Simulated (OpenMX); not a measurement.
# BaTiO3 (Barioperovskite) (Amm2) in OpenMX: notebook

One crystal, BaTiO3 (Barioperovskite), is run at these levels: PBE; tasks: band structure.

All numbers are computed with OpenMX 3.8.5; they aren't measurements. Logs are shortened: lines on timing, memory, paths and dates and some standing lists are left out, and cuts for length are marked.

### Step 1. The crystal as given

Symmetry: Amm2, No. 38, orthorhombic system. Conventional cell: a = 3.826 Å, b = 5.447 Å, c = 5.690 Å, α = 90.00°, β = 90.00°, γ = 90.00°. Ba (site symmetry mm2) is surrounded by 12 O at 2.72 to 2.92 Å. Ti (site symmetry mm2) has 6 O at 1.89 to 2.05 Å as nearest neighbours. Around O (site symmetry m) lie 2 Ti at 1.89 to 2.05 Å. O (site symmetry mm2) has 2 Ti at 1.92 Å as nearest neighbours.

### Step 2. Band structure, PBE

The input, BaTiO3.dat:

```
System.CurrrentDirectory             ./
System.Name                          BaTiO3
DATA.PATH                            ./DFT_DATA13
level.of.stdout                      1
level.of.fileout                     1
Species.Number                       3
<Definition.of.Atomic.Species
  Ba  Ba10.0-s3p2d2          Ba_PBE13
  Ti  Ti7.0-s3p2d2           Ti_PBE13
  O   O6.0-s2p2d1            O_PBE13
Definition.of.Atomic.Species>

Atoms.Number                         5
Atoms.SpeciesAndCoordinates.Unit     FRAC
<Atoms.SpeciesAndCoordinates
    1  Ba    0.0000000000    0.0000000000    0.0000000000   5.000  5.000
    2  Ti    0.5000000000    0.5124000000    0.5124000000   6.000  6.000
    3  O     0.5000000000    0.9918400000    0.5052400000   3.000  3.000
    4  O     0.5000000000    0.5052400000    0.9918400000   3.000  3.000
    5  O     0.0000000000    0.4874000000    0.4874000000   3.000  3.000
Atoms.SpeciesAndCoordinates>

Atoms.UnitVectors.Unit               Ang
<Atoms.UnitVectors
     3.8260800000    0.0000000000    0.0000000000
     0.0000000000    2.7234240000    2.8451500000
     0.0000000000   -2.7234240000    2.8451500000
Atoms.UnitVectors>

scf.XcType                           GGA-PBE
scf.SpinPolarization                 off
scf.ElectronicTemperature            580.226
scf.energycutoff                     400.0
scf.maxIter                          100
scf.EigenvalueSolver                 band
scf.Kgrid                            5 5 5
scf.Mixing.Type                      rmm-diisk
scf.Init.Mixing.Weight               0.05
scf.Min.Mixing.Weight                0.001
scf.Max.Mixing.Weight                0.3
scf.Mixing.History                   25
scf.Mixing.StartPulay                8
scf.criterion                        1.0e-8
scf.stress.tensor                    on
MD.Type                              nomd
Band.dispersion                      on
Band.Nkpath                          12
<Band.kpath
    9   0.000000  0.000000  0.000000    0.000000  0.479066 -0.479066  G X
    7   0.000000  0.479066 -0.479066    0.000000  0.000000 -0.500000  X S
    7   0.000000  0.000000 -0.500000   -0.500000  0.000000 -0.500000  S R
    7  -0.500000  0.000000 -0.500000   -0.500000  0.479066 -0.479066  R A
    9  -0.500000  0.479066 -0.479066   -0.500000  0.000000  0.000000  A Z
    7  -0.500000  0.000000  0.000000    0.000000  0.000000  0.000000  Z G
    9   0.000000  0.000000  0.000000    0.000000 -0.500000 -0.500000  G Y
    4   0.000000 -0.500000 -0.500000    0.000000 -0.479066 -0.520934  Y X1
    7   0.000000 -0.479066 -0.520934   -0.500000 -0.479066 -0.520934  X1 A1
    4  -0.500000 -0.479066 -0.520934   -0.500000 -0.500000 -0.500000  A1 T
    7  -0.500000 -0.500000 -0.500000    0.000000 -0.500000 -0.500000  T Y
    9  -0.500000  0.000000  0.000000   -0.500000 -0.500000 -0.500000  Z T
Band.kpath>
```

Potentials or basis: OpenMX 2013 PBE set, Ba10.0-s3p2d2, Ti7.0-s3p2d2, O6.0-s2p2d1, grid cutoff 400 Ry.

On the command line:

```console
> openmx BaTiO3.dat -nt 1 > BaTiO3.std
```

BaTiO3.out:

```text
Required cutoff energy (Ryd) for 3D-grids = 400.0000
      Used cutoff energy (Ryd) for 3D-grids = 382.3129, 411.2910, 411.2910
  Num. of grids of a-, b-, and c-axes = 45, 48, 48

  Num.Grid1.    45
  Num.Grid2.    48
  Num.Grid3.    48

  Cell_Volume =    400.129874354004 (Bohr^3)
  GridVol     =      0.003859277338 (Bohr^3)
  Cell vectors (bohr) of the grid cell (gtv)
    gtv_a =  0.160672062453,  0.000000000000,  0.000000000000
    gtv_b =  0.000000000000,  0.107219273140,  0.112011539508
    gtv_c =  0.000000000000, -0.107219273140,  0.112011539508
    |gtv_a| =  0.160672062453
    |gtv_b| =  0.155056626804
    |gtv_c| =  0.155056626804

***********************************************************

***********************************************************
                  SCF history at MD= 1
***********************************************************

   SCF=   1  NormRD=  1.000000000000  Uele= -36.081419659297
   SCF=   2  NormRD=  4.311198051779  Uele= -35.957489505625
   SCF=   3  NormRD=  4.278051655814  Uele= -35.952403502324
   SCF=   4  NormRD=  1.975950689166  Uele= -35.653961165224
   SCF=   5  NormRD=  0.716603223685  Uele= -35.478756999951
   SCF=   6  NormRD=  0.547197583047  Uele= -35.332722712667
   SCF=   7  NormRD=  0.387015412226  Uele= -35.217528227506
   SCF=   8  NormRD=  0.280783042574  Uele= -35.161211652862
   SCF=   9  NormRD=  0.071252347395  Uele= -35.070602507112
   SCF=  10  NormRD=  0.037472013180  Uele= -35.076360957895
   SCF=  11  NormRD=  0.002438891127  Uele= -35.066433200776
   SCF=  12  NormRD=  0.000318294718  Uele= -35.066204616958
   SCF=  13  NormRD=  0.000066124572  Uele= -35.066099614142
   SCF=  14  NormRD=  0.000089006753  Uele= -35.066124476801
   SCF=  15  NormRD=  0.000006180798  Uele= -35.066129129978
   SCF=  16  NormRD=  0.000001435241  Uele= -35.066128959067
   SCF=  17  NormRD=  0.000000311170  Uele= -35.066128768349
   SCF=  18  NormRD=  0.000000019593  Uele= -35.066128752966
   SCF=  19  NormRD=  0.000000004125  Uele= -35.066128757882

***********************************************************
        Total energy (Hartree) at MD = 1
***********************************************************

  Uele.        -35.066128757882

  Ukin.         65.672003397389
  UH0.       -2789.688313997374
  UH1.           0.090613384393
  Una.         -89.884399953685
  Unl.          17.523471251811
  Uxc0.        -13.059891792188
  Uxc1.        -13.059891792188
  Ucore.      2686.955169148676
  Uhub.          0.000000000000
  Ucs.           0.000000000000
  Uzs.           0.000000000000
  Uzo.           0.000000000000
  Uef.           0.000000000000
  UvdW           0.000000000000
  Utot.       -135.451240353167

  Note:
[... 19 lines left out ...]
  (see also PRB 72, 045121(2005) for the energy contributions)

  Chemical potential (Hartree)      -0.331087186933

***********************************************************
           Eigenvalues (Hartree) of SCF KS-eq.
***********************************************************

   Chemical Potential (Hatree) =  -0.33108718693256
   Number of States            =  40.00000000000006
   Eigenvalues
              Up-spin           Down-spin

   kloop=0
   k1=  -0.40000 k2=  -0.40000 k3=  -0.40000

    1   -2.43424494462369  -2.43424494462369
    2   -1.56897380526601  -1.56897380526601
    3   -1.56820538706139  -1.56820538706139
    4   -1.56704124963490  -1.56704124963490
    5   -1.26100966176711  -1.26100966176711
    6   -0.96665407183203  -0.96665407183203
[... 49 lines left out ...]
   25   -0.06328047808850  -0.06328047808850
   26   -0.05402219026245  -0.05402219026245
   [... 51 higher levels ...]

   [... 60 further k-points ...]

   kloop=62
   k1=   0.00000 k2=  -0.00000 k3=   0.00000

    1   -2.43415370315236  -2.43415370315236
    2   -1.56206730771706  -1.56206730771706
    3   -1.56175891918950  -1.56175891918950
    4   -1.56033857680088  -1.56033857680088
    5   -1.27451512418404  -1.27451512418404
    6   -0.99534577414966  -0.99534577414966
[... 18 lines left out ...]
   25   -0.19717505614151  -0.19717505614151
   26   -0.18255442740440  -0.18255442740440
   [... 51 higher levels ...]

***********************************************************
                   Mulliken populations
***********************************************************

  Total spin moment (muB)   0.000000000

                    Up spin      Down spin     Sum           Diff
      1   Ba      4.315722532  4.315722532   8.631445064   0.000000000
      2   Ti      5.967055334  5.967055334  11.934110667   0.000000000
      3    O      3.240748016  3.240748016   6.481496031   0.000000000
      4    O      3.240748057  3.240748057   6.481496114   0.000000000
      5    O      3.235726061  3.235726061   6.471452123   0.000000000

 Sum of MulP: up   =    20.00000 down          =    20.00000
              total=    40.00000 ideal(neutral)=    40.00000

  Decomposed Mulliken populations

    1   Ba          Up spin      Down spin     Sum           Diff
            multiple
  s           0    1.013400051  1.013400051   2.026800102   0.000000000
   sum over m      1.013400051  1.013400051   2.026800102   0.000000000
  s           1    0.068027456  0.068027456   0.136054911   0.000000000
   sum over m      0.068027456  0.068027456   0.136054911   0.000000000
  s           2   -0.001062808 -0.001062808  -0.002125616   0.000000000
   sum over m     -0.001062808 -0.001062808  -0.002125616   0.000000000
   sum over m+mul  1.080364699  1.080364699   2.160729397   0.000000000
  px          0    1.015714373  1.015714373   2.031428745   0.000000000
  py          0    1.019835259  1.019835259   2.039670518   0.000000000
  pz          0    1.020643285  1.020643285   2.041286571   0.000000000
   sum over m      3.056192917  3.056192917   6.112385834   0.000000000
  px          1    0.010505034  0.010505034   0.021010068   0.000000000
  py          1    0.012832179  0.012832179   0.025664358   0.000000000
  pz          1    0.010603222  0.010603222   0.021206444   0.000000000
[... 106 lines left out ...]
   sum over m      2.335021604  2.335021604   4.670043208   0.000000000
  px          1    0.013434116  0.013434116   0.026868233   0.000000000
  py          1    0.009987555  0.009987555   0.019975110   0.000000000
  pz          1    0.007541043  0.007541043   0.015082085   0.000000000
   sum over m      0.030962714  0.030962714   0.061925428   0.000000000
   sum over m+mul  2.365984318  2.365984318   4.731968636   0.000000000
  d3z^2-r^2   0   -0.000204145 -0.000204145  -0.000408290   0.000000000
  dx^2-y^2    0    0.000816808  0.000816808   0.001633615   0.000000000
  dxy         0    0.000051603  0.000051603   0.000103206   0.000000000
  dxz         0    0.000109901  0.000109901   0.000219802   0.000000000
  dyz         0   -0.000810431 -0.000810431  -0.001620861   0.000000000
   sum over m     -0.000036264 -0.000036264  -0.000072528   0.000000000
   sum over m+mul -0.000036264 -0.000036264  -0.000072528   0.000000000

***********************************************************
       xyz-coordinates (Ang) and forces (Hartree/Bohr)
***********************************************************

<coordinates.forces
  5
    1    Ba     0.00000   0.00000   0.00000  -0.000000002086  0.000000015635  0.004473826429
    2    Ti     1.91304   0.00000   2.91571  -0.000000018736 -0.000000033935  0.004058069548
    3     O     1.91304   1.32522   4.25942   0.000000005766  0.006701750241 -0.002660071335
    4     O     1.91304  -1.32522   4.25942   0.000000002935 -0.006701742203 -0.002660089565
    5     O     0.00000   0.00000   2.77345   0.000000012145  0.000000010285 -0.003061789627
coordinates.forces>

***********************************************************
       Fractional coordinates of the final structure
***********************************************************

     1     Ba     0.00000000000000   0.00000000000000   0.00000000000000
     2     Ti     0.50000000000000   0.51240000000000   0.51240000000000
     3      O     0.50000000000000   0.99184000000000   0.50524000000000
     4      O     0.50000000000000   0.50524000000000   0.99184000000000
     5      O     0.00000000000000   0.48740000000000   0.48740000000000
```

Run time: 6.5 min. Hardware: 1 thread of Arm Neoverse V1, shared host; peak memory 2 GiB.

What came out:

```yaml
Free_energy: -3685.8160 eV
Pressure: 21.8 GPa
Largest_force: 0.371 eV/Å
Band_gap_on_the_k_mesh: 1.68 eV, direct
Band_gap_along_the_path: 1.57 eV, indirect (least direct gap 1.68 eV)
Mulliken_charges: Ba +1.37; Ti +0.07; O -0.48, -0.47 e
```

Forces in eV/Å, atoms in the order of the input:
```
Ba   0.000  0.000  0.230
Ti   0.000  0.000  0.209
O    0.000  0.345 -0.137
O    0.000 -0.345 -0.137
O    0.000  0.000 -0.157
```

Levels at the corners of the path, in eV from the valence-band top:
| point | band 16 | band 17 | band 18 | band 19 | band 20 | band 21 | band 22 | band 23 | band 24 | band 25 |
| --- | --- | --- | --- | --- | --- | --- | --- | --- | --- | --- |
| Γ | -0.98 | -0.91 | -0.44 | -0.41 | -0.11 | 1.57 | 1.68 | 2.06 | 4.23 | 4.41 |
| X | -3.13 | -1.63 | -1.04 | -0.84 | -0.40 | 3.55 | 3.76 | 4.01 | 5.82 | 7.89 |
| S | -2.18 | -2.05 | -1.89 | -0.97 | -0.86 | 2.06 | 3.76 | 3.84 | 4.72 | 6.91 |
| R | -3.33 | -1.70 | -0.75 | -0.73 | -0.29 | 3.61 | 3.86 | 4.15 | 5.36 | 8.07 |
| A | -2.54 | -2.41 | -0.09 | -0.08 | 0.00 | 4.45 | 4.54 | 4.57 | 6.87 | 6.97 |
| Z | -2.42 | -2.15 | -2.05 | -1.12 | -0.74 | 1.96 | 3.96 | 4.01 | 4.52 | 7.01 |
| Γ | -0.98 | -0.91 | -0.44 | -0.41 | -0.11 | 1.57 | 1.68 | 2.06 | 4.23 | 4.41 |
| Y | -3.14 | -1.63 | -1.03 | -0.82 | -0.40 | 3.56 | 3.76 | 4.02 | 5.82 | 7.90 |
| X1 | -3.13 | -1.63 | -1.04 | -0.84 | -0.40 | 3.55 | 3.76 | 4.01 | 5.82 | 7.89 |
| A1 | -2.54 | -2.41 | -0.09 | -0.08 | 0.00 | 4.45 | 4.54 | 4.57 | 6.87 | 6.97 |
| T | -2.52 | -2.41 | -0.08 | -0.07 | 0.00 | 4.46 | 4.55 | 4.57 | 6.85 | 6.94 |
| Y|Z | -3.14 | -1.63 | -1.03 | -0.82 | -0.40 | 3.56 | 3.76 | 4.02 | 5.82 | 7.90 |
| T | -2.52 | -2.41 | -0.08 | -0.07 | 0.00 | 4.46 | 4.55 | 4.57 | 6.85 | 6.94 |

Caveat: Mulliken charges move with the basis; spin-orbit coupling is left out, which moves the levels of the heavy elements; the mesh misses the band edges, which the band path finds closer together; the basis of atomic orbitals isn't converged, which shifts pressures, moduli and gaps.

### Step 3. Band structure, PBE

This run uses another cell than the first one, of 12.36 Å³/atom, 1.042 times its volume.

Edit BaTiO3.dat of step 2 so:

```diff
@@ -24,5 +24,5 @@
 <Atoms.UnitVectors
-     3.8260800000    0.0000000000    0.0000000000
-     0.0000000000    2.7234240000    2.8451500000
-     0.0000000000   -2.7234240000    2.8451500000
+     3.9057900000    0.0000000000    0.0000000000
+     0.0000000000    2.7801620000    2.8451500000
+     0.0000000000   -2.7801620000    2.8451500000
 Atoms.UnitVectors>
@@ -48,14 +48,14 @@
 <Band.kpath
-    9   0.000000  0.000000  0.000000    0.000000  0.479066 -0.479066  G X
-    7   0.000000  0.479066 -0.479066    0.000000  0.000000 -0.500000  X S
+   10   0.000000  0.000000  0.000000    0.000000  0.488710 -0.488710  G X
+    7   0.000000  0.488710 -0.488710    0.000000  0.000000 -0.500000  X S
     7   0.000000  0.000000 -0.500000   -0.500000  0.000000 -0.500000  S R
-    7  -0.500000  0.000000 -0.500000   -0.500000  0.479066 -0.479066  R A
-    9  -0.500000  0.479066 -0.479066   -0.500000  0.000000  0.000000  A Z
+    7  -0.500000  0.000000 -0.500000   -0.500000  0.488710 -0.488710  R A
+   10  -0.500000  0.488710 -0.488710   -0.500000  0.000000  0.000000  A Z
     7  -0.500000  0.000000  0.000000    0.000000  0.000000  0.000000  Z G
-    9   0.000000  0.000000  0.000000    0.000000 -0.500000 -0.500000  G Y
-    4   0.000000 -0.500000 -0.500000    0.000000 -0.479066 -0.520934  Y X1
-    7   0.000000 -0.479066 -0.520934   -0.500000 -0.479066 -0.520934  X1 A1
-    4  -0.500000 -0.479066 -0.520934   -0.500000 -0.500000 -0.500000  A1 T
+   10   0.000000  0.000000  0.000000    0.000000 -0.500000 -0.500000  G Y
+    4   0.000000 -0.500000 -0.500000    0.000000 -0.488710 -0.511290  Y X1
+    7   0.000000 -0.488710 -0.511290   -0.500000 -0.488710 -0.511290  X1 A1
+    4  -0.500000 -0.488710 -0.511290   -0.500000 -0.500000 -0.500000  A1 T
     7  -0.500000 -0.500000 -0.500000    0.000000 -0.500000 -0.500000  T Y
-    9  -0.500000  0.000000  0.000000   -0.500000 -0.500000 -0.500000  Z T
+   10  -0.500000  0.000000  0.000000   -0.500000 -0.500000 -0.500000  Z T
 Band.kpath>
```

Potentials or basis: OpenMX 2013 PBE set, Ba10.0-s3p2d2, Ti7.0-s3p2d2, O6.0-s2p2d1, grid cutoff 400 Ry.

On the command line:

```console
> openmx BaTiO3.dat -nt 1 > BaTiO3.std
```

Run time: 6.4 min. Hardware: 1 thread of Arm Neoverse V1, shared host; peak memory 2 GiB.

Results (log left out):

```
Free energy             : -3686.1236 eV
Pressure                : 11.9 GPa
Largest force           : 0.339 eV/Å
Band gap on the k mesh  : 1.67 eV, indirect (least direct gap 1.76 eV)
Band gap along the path : 1.55 eV, indirect (least direct gap 1.76 eV)
Mulliken charges        : Ba +1.36; Ti +0.07; O -0.48, -0.47 e
```

Forces in eV/Å, atoms in the order of the input:
```
Ba   0.000  0.000  0.210
Ti   0.000  0.000  0.339
O    0.000  0.176 -0.247
O    0.000 -0.176 -0.247
O    0.000  0.000 -0.053
```

Levels at the corners of the path, in eV from the valence-band top:
```tsv
point	band 18	band 19	band 20	band 21	band 22	band 23
Γ	-0.45	-0.37	-0.20	1.55	1.65	1.91
X	-0.94	-0.82	-0.35	3.43	3.56	3.85
S	-1.86	-0.95	-0.85	1.96	3.59	3.64
R	-0.80	-0.78	-0.26	3.46	3.58	3.92
A	-0.06	-0.03	0.00	4.24	4.27	4.29
Z	-1.96	-1.03	-0.80	1.88	3.66	3.73
Γ	-0.45	-0.37	-0.20	1.55	1.65	1.91
Y	-0.94	-0.82	-0.35	3.43	3.56	3.86
X1	-0.94	-0.82	-0.35	3.43	3.56	3.85
A1	-0.06	-0.03	0.00	4.24	4.27	4.29
T	-0.05	-0.03	0.00	4.25	4.27	4.29
Y|Z	-0.94	-0.82	-0.35	3.43	3.56	3.86
T	-0.05	-0.03	0.00	4.25	4.27	4.29
```

Caveat: Mulliken charges move with the basis; spin-orbit coupling is left out, which moves the levels of the heavy elements; the mesh misses the band edges, which the band path finds closer together; the basis of atomic orbitals isn't converged, which shifts pressures, moduli and gaps.

[end of part 1 of 2]
